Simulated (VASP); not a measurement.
The system is Li2Se.

```
Se Li
1.0
     0.00000    3.00250    3.00250
     3.00250    0.00000    3.00250
     3.00250    3.00250    0.00000
Se Li
1 2
Direct
  0.00000 0.00000 0.00000
  0.75000 0.75000 0.75000
  0.25000 0.25000 0.25000
```

Program: VASP 6.6.1. Alike in all runs: potentials or basis VASP PAW PBE potentials, release 64 (Se, Li_sv); no spin polarisation; cell as given; cutoff (eV) 520.

Order these runs on this cell by their band gap on the k mesh, lowest first.
A. level PBE; k mesh 8 × 8 × 8; smearing gaussian 0.023 eV; mesh quality not flagged
B. level r2SCAN-EpsX; k mesh 4 × 4 × 4; smearing fermi-dirac 0.05 eV; grid for exact exchange (PRECFOCK) Fast; exchange at q = 0 truncated; share of exact exchange 0.2298; mesh quality coarse
C. level HSE03; k mesh 4 × 4 × 4; smearing fermi-dirac 0.05 eV; grid for exact exchange (PRECFOCK) Fast; mesh quality coarse

A (2.97 eV), C (3.65 eV), B (4.70 eV).

Caveats: some runs use coarse meshes.

A k mesh can miss the band edges.

Run times: 3 timed runs behind this (inputs of 3 atoms) took 18 s to 21 min of wall time each, on one MPI rank of AMD EPYC 7R13 (Zen 3) or Intel Xeon 6975P-C (Granite Rapids). The hosts were shared, so the times are rough.
